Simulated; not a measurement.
**Ga2Cu: the effect of functional**

Crystal: Ga2Cu.

```xyz
3
Lattice="2.8300 0.0000 0.0000 0.0000 2.8300 0.0000 0.0000 0.0000 5.8390" Properties=species:S:1:pos:R:3 pbc="T T T"
Ga    1.4150    1.4150    4.1165
Ga    1.4150    1.4150    1.7225
Cu    0.0000    0.0000    0.0000
```

Alike in all runs:

| Item | Value |
| --- | --- |
| Program | unnamed code |
| Task | projected density of states |
| Potentials or basis | built-in PAW |
| k mesh | 5 × 5 × 3 |
| Occupations | fermi-dirac, width 0.05 eV |
| Spin | no spin polarisation |

```tsv
functional	cutoff	pressure (GPa)	largest force (eV/Å)
LDA	420 eV (not typed: the program's choice for these potentials)	-7.8	1.27
PBEsol	420 eV (not typed: the program's choice for these potentials)	?	?
r2SCAN	500 eV (not typed: the program's choice for these potentials)	-3.6	1.27
HSE06	420 eV (not typed: the program's choice for these potentials)	-1.1	1.22
PBE0	420 eV (not typed: the program's choice for these potentials)	-1.5	1.23
r2SCAN0	500 eV (not typed: the program's choice for these potentials)	-3.9	1.27
```

What does the run with functional PBEsol give?

Pressure -4.5 GPa; largest force 1.25 eV/Å.

Caveats: all runs use coarse meshes; the PAW data sets come from PBE, with cores solved anew for the run's functional, which leaves a small shift of forces and pressure; forces of over 1 eV/Å show positions far from the minimum, so gaps and moduli don't describe the material at rest; the density of states is complete only up to the lowest level of the last band computed; the thresholds are loose for stress (some runs).

Runs at the PBE level aren't shown here.

Timing: 6 timed runs behind this (inputs of 3 atoms) needed 2.3 to 38 s of wall time each (median 14 s), on 2 threads of Arm Neoverse V1. Launch command: `dft run input.yaml --threads 2 --pin off --max-ram 5632MiB --backend cpu --events-out ev --progress --plain --runs-dir out`. The hosts were shared, and the program was a development build.
